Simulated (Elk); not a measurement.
CdS: equation of state with PBE

Crystal: CdS.

```
CELL_PARAMETERS angstrom
0.00000 2.75324 2.75324
2.75324 0.00000 2.75324
2.75324 2.75324 0.00000
ATOMIC_POSITIONS crystal
Cd 0.00000 0.00000 0.00000
S 0.50000 0.50000 0.50000
```

Measurements of this composition are mostly on another form, of space group No. 186.

```yaml
Program: Elk 11.2.3 (patched build)
Task: equation of state
Functional: PBE
Potentials_or_basis: APW+lo converged
rgkmax: 10
k_mesh: 8 × 8 × 8
Occupations: fermi-dirac, width 0.05 eV
Spin: no spin polarisation
```

| Quantity | Value |
| --- | --- |
| Equilibrium volume | 20.74 Å³/atom |
| Bulk modulus | 72 GPa |
| Pressure derivative of the bulk modulus | 4.7 |

Energy against volume, from the lowest point:
| volume (Å³/atom) | energy (meV/atom) |
| --- | --- |
| 19.618 | 15.09 |
| 20.036 | 5.62 |
| 20.453 | 0.76 |
| 20.871 | 0.00 |
| 21.288 | 2.89 |
| 21.705 | 9.03 |
| 22.123 | 18.08 |

All runs of the series together: 2.8 min on 4 threads of Arm Neoverse V1, on a shared host.
